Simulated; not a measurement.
# RbScS2: levels along high-symmetry lines

```xyz
4
Lattice="1.9149 1.1056 7.5520 -1.9149 1.1056 7.5520 0.0000 -2.2112 7.5520" Properties=species:S:1:pos:R:3 pbc="T T T"
Rb    0.0000    0.0000    0.0000
Sc    0.0000    0.0000   11.3280
S     0.0000    0.0000    5.1681
S     0.0000    0.0000   17.4879
```

Atom numbers follow the list: Rb1, Sc2, S3, S4.

The structure is an experimental refinement, used without relaxation.

Method: DFT, PBEsol, all-electron LAPW, scalar-relativistic.

The runs use a Γ-centred 9×9×9 k mesh, Fermi–Dirac smearing of 0.01 eV, basis error target 0.5 meV/atom, no spin polarisation.

Points in fractions of the reciprocal vectors of this cell: Γ (0, 0, 0), T (0.5, 0.5, 0.5), H2 (0.819, 0.181, 0.5), H0 (0.5, -0.181, 0.181), L (0.5, 0, 0), S0 (0.34, -0.34, 0), S2 (0.66, 0, 0.34), F (0.5, 0, 0.5). The path runs Γ–T–H2–H0–L–Γ–S0–S2–F. Energies are in eV from the top of the valence band; (×n) counts levels within 4 meV of each other, which need not be degenerate by symmetry.

Q: Metal or insulator at this level of theory?

A: An insulator or semiconductor: gap 1.64 eV, indirect from Γ to F (0.5, 0, 0.5).

Q: Tabulate bands 30 to 36, counted from the lowest band of the run, along the path.

A: 
```csv
k (1/Å),point,band 30,band 31,band 32,band 33,band 34,band 35,band 36
0.00,Γ,-1.76,-0.36,0.00,0.00,2.43,2.43,2.49
0.06,,-1.76,-0.40,0.00,0.00,2.43,2.43,2.52
0.12,,-1.76,-0.53,-0.02,-0.02,2.43,2.43,2.60
0.18,,-1.75,-0.71,-0.04,-0.04,2.44,2.44,2.69
0.24,,-1.74,-0.91,-0.06,-0.06,2.44,2.44,2.79
0.30,,-1.74,-1.10,-0.07,-0.07,2.45,2.45,2.86
0.36,,-1.73,-1.24,-0.09,-0.09,2.45,2.45,2.90
0.42,T,-1.73,-1.29,-0.09,-0.09,2.45,2.45,2.91
0.57,,-1.72,-1.01,-0.36,-0.19,2.46,2.53,3.01
0.72,,-1.69,-0.91,-0.69,-0.45,2.50,2.58,3.23
0.86,,-1.68,-1.46,-0.81,-0.54,2.57,2.57,3.39
1.01,,-1.84,-1.68,-1.16,-0.67,2.54,2.69,3.44
1.16,,-2.11,-1.64,-1.44,-0.95,2.54,2.88,3.43
1.31,,-2.39,-1.61,-1.55,-1.25,2.60,3.09,3.37
1.46,H2,-2.63,-1.70,-1.45,-1.43,2.66,3.24,3.30
1.50,,-2.63,-1.71,-1.46,-1.42,2.67,3.25,3.30
1.55,,-2.63,-1.71,-1.47,-1.41,2.67,3.25,3.30
1.59,,-2.63,-1.71,-1.48,-1.40,2.67,3.26,3.29
1.63,,-2.63,-1.71,-1.48,-1.40,2.67,3.26,3.29
1.67,,-2.63,-1.71,-1.47,-1.41,2.67,3.25,3.30
1.71,,-2.63,-1.71,-1.46,-1.42,2.67,3.25,3.30
1.75,H0,-2.63,-1.70,-1.45,-1.43,2.66,3.24,3.30
1.84,,-2.57,-1.75,-1.44,-1.41,2.68,3.27,3.29
1.92,,-2.36,-1.78,-1.42,-1.38,2.65,3.27,3.32
2.01,,-2.10,-1.77,-1.39,-1.36,2.55,3.29,3.32
2.09,,-1.83,-1.74,-1.39,-1.35,2.39,3.33,3.34
2.18,,-1.67,-1.60,-1.41,-1.31,2.20,3.35,3.39
2.26,,-1.60,-1.49,-1.45,-1.22,2.05,3.38,3.43
2.35,L,-1.53,-1.51,-1.47,-1.16,1.99,3.39,3.44
2.48,,-1.76,-1.52,-1.22,-1.12,2.01,3.37,3.43
2.62,,-1.98,-1.56,-1.00,-0.92,2.06,3.30,3.41
2.76,,-2.02,-1.61,-0.81,-0.64,2.16,3.19,3.35
2.89,,-1.66,-1.60,-0.57,-0.44,2.28,3.01,3.12
3.03,,-1.71,-0.93,-0.35,-0.31,2.38,2.76,2.83
3.17,,-1.75,-0.35,-0.28,-0.09,2.44,2.53,2.58
3.30,Γ,-1.76,-0.36,0.00,0.00,2.43,2.43,2.49
3.46,,-1.75,-0.38,-0.34,-0.13,2.48,2.51,2.62
3.62,,-1.71,-1.14,-0.50,-0.36,2.58,2.61,2.97
3.78,,-1.90,-1.66,-0.93,-0.53,2.62,2.78,3.34
3.94,,-2.05,-1.79,-1.33,-0.78,2.64,2.95,3.46
4.10,,-2.06,-1.78,-1.61,-1.05,2.66,3.09,3.37
4.26,,-2.45,-1.74,-1.56,-1.27,2.67,3.21,3.35
4.42,S0,-2.63,-1.71,-1.48,-1.40,2.67,3.26,3.29
4.46,,-2.63,-1.71,-1.48,-1.40,2.67,3.26,3.29
4.50,,-2.63,-1.72,-1.46,-1.41,2.67,3.26,3.29
4.54,,-2.63,-1.72,-1.44,-1.43,2.67,3.27,3.29
4.58,,-2.63,-1.72,-1.44,-1.43,2.67,3.27,3.29
4.62,,-2.63,-1.72,-1.46,-1.41,2.67,3.26,3.29
4.66,,-2.63,-1.71,-1.48,-1.40,2.67,3.26,3.29
4.70,S2,-2.63,-1.71,-1.48,-1.40,2.67,3.26,3.29
4.78,,-2.62,-1.68,-1.48,-1.40,2.61,3.23,3.32
4.85,,-2.38,-1.66,-1.49,-1.34,2.46,3.25,3.34
4.92,,-2.14,-1.64,-1.48,-1.26,2.27,3.30,3.35
5.00,,-1.96,-1.63,-1.40,-1.17,2.05,3.35,3.36
5.07,,-1.88,-1.62,-1.25,-1.09,1.85,3.37,3.40
5.15,,-1.86,-1.61,-1.11,-1.05,1.70,3.38,3.43
5.22,F,-1.85,-1.60,-1.05,-1.03,1.64,3.38,3.43
```

Cost: the run behind this (4 atoms in its input) took 1.7 min on one thread of Arm Neoverse V2, with a peak memory of 0.77 GiB. Launch command: `dft run input.yaml --threads 1 --pin off --max-ram 4096MiB --backend cpu --events-out ev --progress --plain --runs-dir out`. The host was shared, and the program was a development build.
